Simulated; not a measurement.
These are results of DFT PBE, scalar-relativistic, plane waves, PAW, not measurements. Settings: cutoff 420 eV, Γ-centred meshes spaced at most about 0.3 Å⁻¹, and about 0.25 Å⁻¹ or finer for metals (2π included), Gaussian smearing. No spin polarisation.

Each guess is relaxed in cell and atoms at zero pressure, on a coarse mesh first where it starts far from rest and then on a converged one. The steps can't lower the symmetry of the start, but it can rise. Energies are static (0 K, no zero-point motion).

Two unrelaxed guesses for Zr3AlN:

A.

```
Zr Al N
1.0
     4.75057    0.00000    0.00000
    -2.37528    4.11411    0.00000
     0.00000    0.00000    4.85271
Zr Al N
3 1 1
Direct
  0.52727 0.00000 0.00000
  0.00000 0.52727 0.00000
  0.47273 0.47273 0.00000
  0.00000 0.00000 0.50000
  0.00000 0.00000 0.00000
```

B.

```
Zr Al N
1.0
     4.04938    0.00000    0.00000
    -2.02469    3.50687    0.00000
     0.00000    0.00000    5.82197
Zr Al N
3 1 1
Direct
  0.00000 0.00000 0.70083
  0.00000 0.00000 0.29917
  0.66667 0.33333 0.00000
  0.00000 0.00000 0.00000
  0.33333 0.66667 0.50000
```

Question: Which guess leads to the lower structure, and by how much?

Answer: A ends lower, by 0.94 eV/atom. A: P-62m at 19.0 Å³/atom → P6/mmm at 18.8 Å³/atom; B: P-6m2 at 16.5 Å³/atom → P-6m2 at 22.0 Å³/atom. Counting Al or Zr atoms around N (for each partner element, those within 1.25 times its shortest distance or 1.15 times the sum of covalent radii, where it is the nearest in units of that sum or under 1.3; a plus sign parts groups by distance over the sum of covalent radii), the end of A has N 2+6 and the end of B has N 6. End of A. Conventional cell: a = 5.551 Å, c = 3.520 Å. Around Zr lie 4 Zr at 2.78 Å, 2 N at 2.78 Å, 4 Al at 3.29 Å and 2 Zr at 3.52 Å; Al has 2 N at 1.76 Å and 12 Zr at 3.29 Å; N is surrounded by 2 Al at 1.76 Å and 6 Zr at 2.78 Å. End of B. Conventional cell: a = 3.933 Å, c = 8.219 Å. Zr on a site of symmetry 3m has 3 N at 2.65 Å, 1 Al at 2.74 Å, 1 Zr at 2.74 Å and 3 Zr at 3.56 Å; Al is surrounded by 3 Zr at 2.27 Å and 2 Zr at 2.74 Å; N has 6 Zr at 2.65 Å; 1 more site not described.

Ends held by symmetry can be saddle points. Neither end is the lowest form computed: that has space group Cmcm (No. 63), is reached from a Materials Project cell and lies 1.10 eV/atom below the better end. Even the lowest of the cells shown lies +0.11 eV/atom against the elements. Some structure types and database cells were kept out of the candidates from the start, so a known form may be missing.
